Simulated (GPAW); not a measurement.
Here is a GPAW 26.7.0 calculation.

The input run.py:

```python
from ase.dft.bandgap import bandgap
from ase.io import read, write
from ase.units import GPa
from gpaw import GPAW, PW

atoms = read('POSCAR')

calc = GPAW(mode=PW(600),
            xc='PBE',
            kpts={'size': (7, 7, 2), 'gamma': True},
            occupations={'name': 'fermi-dirac', 'width': 0.05},
            nbands=45,
            convergence={'density': 1e-05, 'energy': 1e-05},
            maxiter=150,
            txt='gpaw.txt')
atoms.calc = calc
energy = atoms.get_potential_energy()
forces = atoms.get_forces()
stress = atoms.get_stress()
calc.write('gs.gpw')
write('result.traj', atoms)
print(f'Energy: {energy:.6f} eV')
print('Forces (eV/A):')
print(forces.round(4))
print('Stress (GPa):', (stress / GPa).round(3))
print('Fermi level:', round(calc.get_fermi_level(), 4), 'eV')
print(f'Gap: {bandgap(calc)[0]:.4f} eV, direct: {bandgap(calc, direct=True)[0]:.4f} eV')
```

POSCAR

```
TaSe2
1.0
    3.4300000000      0.0000000000      0.0000000000
   -1.7150000000      2.9704671350      0.0000000000
    0.0000000000      0.0000000000     12.8371000000
Ta Se
2 4
Direct
    0.0000000000      0.0000000000      0.7500000000
    0.0000000000      0.0000000000      0.2500000000
    0.6666666667      0.3333333333      0.8820000000
    0.3333333333      0.6666666667      0.3820000000
    0.6666666667      0.3333333333      0.6180000000
    0.3333333333      0.6666666667      0.1180000000
```

Potentials or basis: GPAW PAW data sets (gpaw-data 1.2.1), pw.

Run with:

```console
$ OMP_NUM_THREADS=1 python run.py
```

Estimate the band gap on the k mesh.

none (metal or under the smearing width).

Estimate the pressure.

2.0 GPa.

Forces on the atoms (eV/Å):
```
Ta   0.000  0.000  0.000
Ta   0.000  0.000  0.000
Se   0.000  0.000 -0.132
Se   0.000  0.000 -0.132
Se   0.000  0.000  0.132
Se   0.000  0.000  0.132
```

Caveat: the density grid can change from cell to cell, which puts small steps into energies and stress; this functional lacks dispersion, which binds the layers, so the pressure and a relaxed spacing across them are unreliable. The run has no spin-orbit coupling, so splittings on Ta are missing.

Time and hardware: the PBE single point behind this (6 atoms in its input) took 57 s of wall time on one thread of Arm Neoverse V2. The host was shared with other jobs.
